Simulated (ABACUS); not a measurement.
# Ca3SnO (Pm-3m) in ABACUS: equation of state

Aim: energy against volume of Ca3SnO in PBE, for its equilibrium volume and stiffness.

Program: ABACUS 3.10.1. These are calculated values, not measurements. Logs are shortened: lines on timing, memory, paths and dates and some standing lists are left out, and cuts for length are marked.

### 1 The structure

It takes space group Pm-3m (No. 221, cubic). Conventional cell: a = 4.834 Å, b = 4.834 Å, c = 4.834 Å, α = 90.00°, β = 90.00°, γ = 90.00°. Sn (site symmetry m-3m) is surrounded by 12 Ca at 3.42 Å. Ca (site symmetry 4/mmm) is surrounded by 2 O at 2.42 Å. O (site symmetry m-3m) has 6 Ca at 2.42 Å as nearest neighbours.

### 2 Equation of state, PBE, 21.24 Å³/atom (volume scaled by 0.94)

The input, INPUT:

```
INPUT_PARAMETERS
suffix              Ca3SnO
calculation         scf
basis_type          pw
pseudo_dir          ./
symmetry            1
dft_functional      pbe
ecutwfc             84
pseudo_rcut         10
nspin               1
nbands              30
ks_solver           dav
smearing_method     fd
smearing_sigma      0.00367493
scf_thr             1e-08
scf_nmax            100
mixing_type         broyden
mixing_beta         0.7
cal_force           1
cal_stress          1
kpar                4
```

The input, STRU:

```
ATOMIC_SPECIES
Sn 118.7100 Sn.upf
Ca 40.0780 Ca.upf
O 15.9990 O.upf

LATTICE_CONSTANT
1.8897261246

LATTICE_VECTORS
4.7353192495 0.0000000000 0.0000000000
0.0000000000 4.7353192495 0.0000000000
0.0000000000 0.0000000000 4.7353192495

ATOMIC_POSITIONS
Direct

Sn
0.0
1
0.0000000000 0.0000000000 0.0000000000 1 1 1

Ca
0.0
3
0.5000000000 0.5000000000 0.0000000000 1 1 1
0.5000000000 0.0000000000 0.5000000000 1 1 1
0.0000000000 0.5000000000 0.5000000000 1 1 1

O
0.0
1
0.5000000000 0.5000000000 0.5000000000 1 1 1
```

The input, KPT:

```
K_POINTS
0
Gamma
6 6 6 0 0 0
```

Potentials or basis: PseudoDojo NC SR 0.4.1 PBE standard, plane waves.

Command:

```bash
$ OMP_NUM_THREADS=1 mpirun -np 4 abacus > log
```

running log:

```text
ABACUS v3.10.1

               Atomic-orbital Based Ab-initio Computation at UStc

 ------------------------------------------------------------------------------------

 READING GENERAL INFORMATION
                           global_out_dir = OUT.Ca3SnO/
                           global_in_card = INPUT
                               pseudo_dir = ./
                              orbital_dir =
                                    DSIZE = 4
                                    GSIZE = 1

 READING UNITCELL INFORMATION
                                    ntype = 3
                  lattice constant (Bohr) = 1.88973
              lattice constant (Angstrom) = 1

 READING ATOM TYPE 1
                               atom label = Sn
                      L=0, number of zeta = 1
                      L=1, number of zeta = 1
                      L=2, number of zeta = 1
             number of atom for this type = 1

 READING ATOM TYPE 2
                               atom label = Ca
                      L=0, number of zeta = 1
                      L=1, number of zeta = 1
                      L=2, number of zeta = 1
             number of atom for this type = 3

 READING ATOM TYPE 3
                               atom label = O
                      L=0, number of zeta = 1
                      L=1, number of zeta = 1
                      L=2, number of zeta = 1
             number of atom for this type = 1

                        TOTAL ATOM NUMBER = 5
DIRECT COORDINATES
    atom                   x                   y                   z     mag                  vx                  vy                  vz
taud_Sn1            0.0000000000        0.0000000000        0.0000000000  0.0000        0.0000000000        0.0000000000        0.0000000000
taud_Ca1            0.5000000000        0.5000000000        0.0000000000  0.0000        0.0000000000        0.0000000000        0.0000000000
taud_Ca2            0.5000000000        0.0000000000        0.5000000000  0.0000        0.0000000000        0.0000000000        0.0000000000
taud_Ca3            0.0000000000        0.5000000000        0.5000000000  0.0000        0.0000000000        0.0000000000        0.0000000000
taud_O1            0.5000000000        0.5000000000        0.5000000000  0.0000        0.0000000000        0.0000000000        0.0000000000

                          Volume (Bohr^3) = 716.547
                             Volume (A^3) = 106.181

 Lattice vectors: (Cartesian coordinate: in unit of a_0)
             +4.73532                  +0                  +0
                   +0            +4.73532                  +0
                   +0                  +0            +4.73532
 Reciprocal vectors: (Cartesian coordinate: in unit of 2 pi/a_0)
            +0.211179                  -0                  +0
                   -0           +0.211179                  -0
                   +0                  -0           +0.211179
 The esolver type has been set to : ksdft_pw

                PAO radial cut off (Bohr) = 10

 Read in pseudopotential file is Sn.upf
                     pseudopotential type = NC
          exchange-correlation functional = PBE
                 nonlocal core correction = 1
                        valence electrons = 14
                                     lmax = 2
                           number of zeta = 3
                     number of projectors = 6
                           L of projector = 0
[... 5 lines left out ...]
                PAO radial cut off (Bohr) = 10

 Read in pseudopotential file is Ca.upf
                     pseudopotential type = NC
          exchange-correlation functional = PBE
                 nonlocal core correction = 1
                        valence electrons = 10
                                     lmax = 2
                           number of zeta = 3
                     number of projectors = 6
                           L of projector = 0
[... 5 lines left out ...]
                PAO radial cut off (Bohr) = 10

 Read in pseudopotential file is O.upf
                     pseudopotential type = NC
          exchange-correlation functional = PBE
                 nonlocal core correction = 1
                        valence electrons = 6
                                     lmax = 2
                           number of zeta = 2
                     number of projectors = 5
                           L of projector = 0
                           L of projector = 0
                           L of projector = 1
                           L of projector = 1
                           L of projector = 2
     initial pseudo atomic orbital number = 28

 SETUP THE ELECTRONS NUMBER
            electron number of element Sn = 14
      total electron number of element Sn = 14
            electron number of element Ca = 10
      total electron number of element Ca = 30
             electron number of element O = 6
       total electron number of element O = 6
[... 64 lines left out ...]
              PURE POINT GROUP OPERATIONS = 48
                   SPACE GROUP OPERATIONS = 48
                              POINT GROUP = O_h
               POINT GROUP IN SPACE GROUP = O_h

 SETUP K-POINTS
                                    nspin = 1
                   Input type of k points = Monkhorst-Pack(Gamma)
                                   nkstot = 216
                       right hand lattice = 1
(for reciprocal lattice: )
                             BRAVAIS TYPE = 1
                     BRAVAIS LATTICE NAME = 01. Cubic P (simple)
                                    ibrav = 1
                       right hand lattice = 1
(for k-lattice: )
                             BRAVAIS TYPE = 1
                     BRAVAIS LATTICE NAME = 01. Cubic P (simple)
                                    ibrav = 1
                       right hand lattice = 1
                        ROTATION MATRICES = 48
                               nkstot_ibz = 20
K-POINTS REDUCTION ACCORDING TO SYMMETRY
     IBZ    DIRECT_X    DIRECT_Y    DIRECT_Z  WEIGHT  ibz2bz
       1  0.00000000  0.00000000  0.00000000  0.0046       0
       2  0.16666667  0.00000000  0.00000000  0.0278       1
       3  0.33333333  0.00000000  0.00000000  0.0278       2
       4  0.50000000  0.00000000  0.00000000  0.0139       3
       5  0.16666667  0.16666667  0.00000000  0.0556       7
       6  0.33333333  0.16666667  0.00000000  0.1111       8
[... 12 lines left out ...]
      19  0.50000000  0.50000000  0.33333333  0.0278      93
      20  0.50000000  0.50000000  0.50000000  0.0046     129

                               nkstot now = 20
[... K-POINTS DIRECT COORDINATES: 20 rows ...]

           k-point number in this process = 5
       minimum distributed K point number = 5
[... stars of the k points ...]

[... K-POINTS CARTESIAN COORDINATES: 5 rows ...]

[... K-POINTS DIRECT COORDINATES: 5 rows ...]

 SETUP PLANE WAVES FOR WAVE FUNCTIONS
     energy cutoff for wavefunc (unit:Ry) = 84
              fft grid for wave functions = [ 54, 54, 54 ]
                    number of plane waves = 10395
                         number of sticks = 577

 PARALLEL PW FOR WAVE FUNCTIONS
     PROC   COLUMNS(POT)             PW
        1            577          10395
 --------------- sum -------------------
        1            577          10395

 SETUP NONLOCAL PSEUDOPOTENTIALS IN PLANE WAVE BASIS
 Sn non-local projectors:
 projector 1 L=0
 projector 2 L=0
 projector 3 L=1
 projector 4 L=1
 projector 5 L=2
 projector 6 L=2
 Ca non-local projectors:
 projector 1 L=0
 projector 2 L=0
 projector 3 L=1
 projector 4 L=1
 projector 5 L=2
 projector 6 L=2
 O non-local projectors:
 projector 1 L=0
 projector 2 L=0
 projector 3 L=1
 projector 4 L=1
 projector 5 L=2
      TOTAL NUMBER OF NONLOCAL PROJECTORS = 85

 Init Non-Local PseudoPotential table :
 Init Non-Local-Pseudopotential done.

                                     npwx = 9338

 Make real space PAO into reciprocal space.
       max mesh points in Pseudopotential = 1001
     dq(describe PAO in reciprocal space) = 0.01
                                    max q = 1104

 number of pseudo atomic orbitals for Sn is 3
WARNING: norm of atomic wavefunction # 2 of atomic type Sn is 0.999999, renormalized
WARNING: norm of atomic wavefunction # 3 of atomic type Sn is 0.999616, renormalized

 number of pseudo atomic orbitals for Ca is 3
WARNING: norm of atomic wavefunction # 3 of atomic type Ca is 0.998766, renormalized

 number of pseudo atomic orbitals for O is 2

 -------------------------------------------
 SELF-CONSISTENT
 -------------------------------------------
                                 init_chg = atomic

 PW ALGORITHM --------------- ION=   1  ELEC=   1--------------------------------

 Density error is 0.627831853521
                          Error Threshold = 0.01
----------------------------------------------------------
     Energy           Rydberg                 eV
----------------------------------------------------------
 E_KohnSham     -423.0922695636      -5756.4656458170
 E_Harris       -420.3694513190      -5719.4198030716
 E_Fermi        0.7601413346         10.3422534360
----------------------------------------------------------
[... 75 lines left out ...]
 Density error is 5.32887845073e-09
                          Error Threshold = 4.18709423212e-11
----------------------------------------------------------
     Energy           Rydberg                 eV
----------------------------------------------------------
 E_KohnSham     -423.3957385665      -5760.5945534222
 E_KS(sigma->0) -423.3956672634      -5760.5935832945
 E_Harris       -423.3960817619      -5760.5992228356
 E_band         -31.8135913533       -432.8461162483
 E_one_elec     -135.2184128341      -1839.7408890596
 E_Hartree      90.0955398523        1225.8127063776
 E_xc           -96.9354734864       -1318.8747777428
 E_Ewald        -281.3372494922      -3827.7896527419
 E_entropy(-TS) -0.0001426061        -0.0019402554
 E_descf        0.0000000000         0.0000000000
 E_exx          0.0000000000         0.0000000000
 E_Fermi        0.7527845125         10.2421587360
----------------------------------------------------------

 charge density convergence is achieved
 final etot is -5760.5945534 eV
 EFERMI = 10.242158736 eV

 STATE ENERGY(eV) AND OCCUPATIONS    NSPIN == 1
 1/5 kpoint (Cartesian) = 0.0000 0.0000 0.0000 (9315 pws)
       1       -31.0343     0.00925926
       2       -30.9253     0.00925926
       3       -30.9253     0.00925926
       4       -12.2905     0.00925926
       5       -12.2905     0.00925926
       6       -12.2905     0.00925926
[... 150 lines left out ...]
      29        11.7813    4.75512e-15
      30        11.8598    9.88136e-16

------------------------------------------------------------------------------------------
 TOTAL-FORCE (eV/Angstrom)
------------------------------------------------------------------------------------------
                       Sn1         0.0000000000         0.0000000000         0.0000000000
                       Ca1         0.0000000000         0.0000000000         0.0000000000
                       Ca2         0.0000000000         0.0000000000         0.0000000000
                       Ca3         0.0000000000         0.0000000000         0.0000000000
                        O1         0.0000000000         0.0000000000         0.0000000000
------------------------------------------------------------------------------------------

----------------------------------------------------------------
 TOTAL-STRESS (KBAR)
----------------------------------------------------------------
        41.8306607686        -0.0000000000        -0.0000000000
        -0.0000000000        41.8306607686         0.0000000000
        -0.0000000000        -0.0000000000        41.8306607686
----------------------------------------------------------------
 TOTAL-PRESSURE: 41.830661 KBAR

 --------------------------------------------
 !FINAL_ETOT_IS -5760.5945534222273636 eV
 --------------------------------------------
```

It took 37 s on 4 MPI ranks of Intel Xeon Platinum 8375C at 2.90GHz (Ice Lake), shared host; peak memory 0.76 GiB.

What came out:

```yaml
Free_energy: -5760.5946 eV
Pressure: 4.2 GPa
Band_gap_on_the_k_mesh: none (metal or under the smearing width)
```

### 3 Equation of state, PBE, 21.69 Å³/atom (volume scaled by 0.96)

INPUT is that of step 2.

Changes to STRU since step 2:

```diff
@@ -9,5 +9,5 @@
 LATTICE_VECTORS
-4.7353192495 0.0000000000 0.0000000000
-0.0000000000 4.7353192495 0.0000000000
-0.0000000000 0.0000000000 4.7353192495
+4.7686676669 0.0000000000 0.0000000000
+0.0000000000 4.7686676669 0.0000000000
+0.0000000000 0.0000000000 4.7686676669
```

KPT is that of step 2.

Potentials or basis: PseudoDojo NC SR 0.4.1 PBE standard, plane waves.

Command:

```bash
$ OMP_NUM_THREADS=1 mpirun -np 4 abacus > log
```

Run time: 37 s. Hardware: 4 MPI ranks of Intel Xeon Platinum 8375C at 2.90GHz (Ice Lake), shared host; peak memory 0.76 GiB.

It converged, with:

```
Free energy            : -5760.6433 eV
Pressure               : 2.7 GPa
Band gap on the k mesh : none (metal or under the smearing width)
```

### 4 Equation of state, PBE, 22.14 Å³/atom (volume scaled by 0.98)

INPUT is that of step 3.

Changes to STRU since step 3:

```diff
@@ -9,5 +9,5 @@
 LATTICE_VECTORS
-4.7686676669 0.0000000000 0.0000000000
-0.0000000000 4.7686676669 0.0000000000
-0.0000000000 0.0000000000 4.7686676669
+4.8015560694 0.0000000000 0.0000000000
+0.0000000000 4.8015560694 0.0000000000
+0.0000000000 0.0000000000 4.8015560694
```

KPT is that of step 3.

Command:

```bash
$ OMP_NUM_THREADS=1 mpirun -np 4 abacus > log
```

Run time: 36 s. Hardware: 4 MPI ranks of Intel Xeon Platinum 8375C at 2.90GHz (Ice Lake), shared host; peak memory 0.8 GiB.

It converged, with:

```
Free energy            : -5760.6726 eV
Pressure               : 1.4 GPa
Band gap on the k mesh : none (metal or under the smearing width)
```

### 5 Equation of state, PBE, 22.59 Å³/atom

INPUT is that of step 4.

Changes to STRU since step 4:

```diff
@@ -9,5 +9,5 @@
 LATTICE_VECTORS
-4.8015560694 0.0000000000 0.0000000000
-0.0000000000 4.8015560694 0.0000000000
-0.0000000000 0.0000000000 4.8015560694
+4.8340000000 0.0000000000 0.0000000000
+0.0000000000 4.8340000000 0.0000000000
+0.0000000000 0.0000000000 4.8340000000
```

KPT is that of step 4.

Command:

```bash
$ OMP_NUM_THREADS=1 mpirun -np 4 abacus > log
```

Run time: 36 s. Hardware: 4 MPI ranks of Intel Xeon Platinum 8375C at 2.90GHz (Ice Lake), shared host; peak memory 0.8 GiB.

The run converged. Its results:

```
Free energy            : -5760.6845 eV
Pressure               : 0.3 GPa
Band gap on the k mesh : none (metal or under the smearing width)
```

### 6 Equation of state, PBE, 23.04 Å³/atom (volume scaled by 1.02)

INPUT is that of step 5.

Changes to STRU since step 5:

```diff
@@ -9,5 +9,5 @@
 LATTICE_VECTORS
-4.8340000000 0.0000000000 0.0000000000
-0.0000000000 4.8340000000 0.0000000000
-0.0000000000 0.0000000000 4.8340000000
+4.8660141780 0.0000000000 0.0000000000
+0.0000000000 4.8660141780 0.0000000000
+0.0000000000 0.0000000000 4.8660141780
```

KPT is that of step 5.

Potentials or basis: PseudoDojo NC SR 0.4.1 PBE standard, plane waves.

Command:

```bash
$ OMP_NUM_THREADS=1 mpirun -np 4 abacus > log
```

It took 41 s on 4 MPI ranks of Intel Xeon Platinum 8375C at 2.90GHz (Ice Lake), shared host; peak memory 0.84 GiB.

Results (log left out):

```yaml
Free_energy: -5760.6805 eV
Pressure: -0.8 GPa
Band_gap_on_the_k_mesh: none (metal or under the smearing width)
```

### 7 Equation of state, PBE, 23.50 Å³/atom (volume scaled by 1.04)

INPUT is that of step 6.

Changes to STRU since step 6:

```diff
@@ -9,5 +9,5 @@
 LATTICE_VECTORS
-4.8660141780 0.0000000000 0.0000000000
-0.0000000000 4.8660141780 0.0000000000
-0.0000000000 0.0000000000 4.8660141780
+4.8976125581 0.0000000000 0.0000000000
+0.0000000000 4.8976125581 0.0000000000
+0.0000000000 0.0000000000 4.8976125581
```

KPT is that of step 6.

Command:

```bash
$ OMP_NUM_THREADS=1 mpirun -np 4 abacus > log
```

Wall time 54 s (4 MPI ranks of Intel Xeon Platinum 8375C at 2.90GHz (Ice Lake), shared host); peak memory 0.84 GiB.

The run converged. Its results:

- Free energy: -5760.6623 eV
- Pressure: -1.8 GPa
- Band gap on the k mesh: none (metal or under the smearing width)

### 8 Equation of state, PBE, 23.95 Å³/atom (volume scaled by 1.06)

INPUT is that of step 7.

Changes to STRU since step 7:

```diff
@@ -9,5 +9,5 @@
 LATTICE_VECTORS
-4.8976125581 0.0000000000 0.0000000000
-0.0000000000 4.8976125581 0.0000000000
-0.0000000000 0.0000000000 4.8976125581
+4.9288083836 0.0000000000 0.0000000000
+0.0000000000 4.9288083836 0.0000000000
+0.0000000000 0.0000000000 4.9288083836
```

KPT is that of step 7.

Command:

```bash
$ OMP_NUM_THREADS=1 mpirun -np 4 abacus > log
```

Run time: 52 s. Hardware: 4 MPI ranks of Intel Xeon Platinum 8375C at 2.90GHz (Ice Lake), shared host; peak memory 0.84 GiB.

It converged, with:

| Item | Value |
| --- | --- |
| Free energy | -5760.6314 eV |
| Pressure | -2.6 GPa |
| Band gap on the k mesh | none (metal or under the smearing width) |

### 9 Equation of state, PBE

Potentials or basis: PseudoDojo NC SR 0.4.1 PBE standard, plane waves.

No new run: the results of the series are fitted here.

Results:

```yaml
Equilibrium_volume: 22.70 Å³/atom
Bulk_modulus: 55 GPa
Pressure_derivative_of_the_bulk_modulus: 4.2
```

Energy against volume, from the lowest point:
```csv
volume (Å³/atom),energy (meV/atom)
21.236,17.98
21.688,8.23
22.140,2.37
22.592,0.00
23.044,0.78
23.495,4.43
23.947,10.61
```
